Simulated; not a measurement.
One structure, 4 elements: GaN, GaP, GaAs, GaSb

Plane-wave DFT with scalar-relativistic PAW potentials, cutoff 500 eV, Γ-centred meshes chosen by cell and gap, Gaussian smearing with energies taken to zero width. Every cell was relaxed (cell and atoms) in a run of its own, within the symmetry of its start. Functional: r2SCAN.

All members share space group F-43m and the same sites; only the element on one set of sites changes (N, P, As, Sb). Members needn't be the stable form of their composition. Energies over the elements, where given, are against the elements' standard states in the same functional (H₂, N₂, O₂ and halogens uncorrected, Hg as a solid). The first member:

Space group F-43m (No. 216). a = 4.498 Å, b = 4.498 Å, c = 4.498 Å, α = 90.00°, β = 90.00°, γ = 90.00°
```tsv
atom	site	symmetry	x	y	z
Ga	4a	-43m	0.0000	0.0000	0.0000
N	4c	-43m	0.2500	0.2500	0.2500
```

| compound | V (Å³/atom) | a (Å) | gap on mesh (eV) | energy over elements (eV/atom) |
| --- | --- | --- | --- | --- |
| GaN | 11.37 | 4.498 | 2.17 | -0.647 |
| GaP | 20.25 | 5.452 | 1.90 | -0.525 |
| GaSb | 28.83 | 6.132 | 0.41 | -0.236 |

Predict the member with As.

V (Å³/atom) 22.74, a (Å) 5.666, gap on mesh (eV) 0.96, energy over elements (eV/atom) -0.452. Interpolating linearly in period between P and Sb would give 24.54 Å³/atom (7.9 % too large) and a gap of 1.15 eV, with -0.381 eV/atom over the elements. Over the whole series the volume grows at each step down the group; the gap narrows; binding against the elements weakens. Less electronegative, larger anions gain less from charge transfer and lattice energy, in line with the weaker binding.

Spin-orbit coupling is left out, which matters for the bands of heavy elements.

Run times: 9 timed runs behind this (inputs of 2 to 4 atoms) took 3.3 to 47 s of wall time each (median 28 s), on 1 to 8 threads of various Arm Neoverse and Intel Xeon processors (where recorded). Some hosts were shared, so the times are rough. The program was a development build.
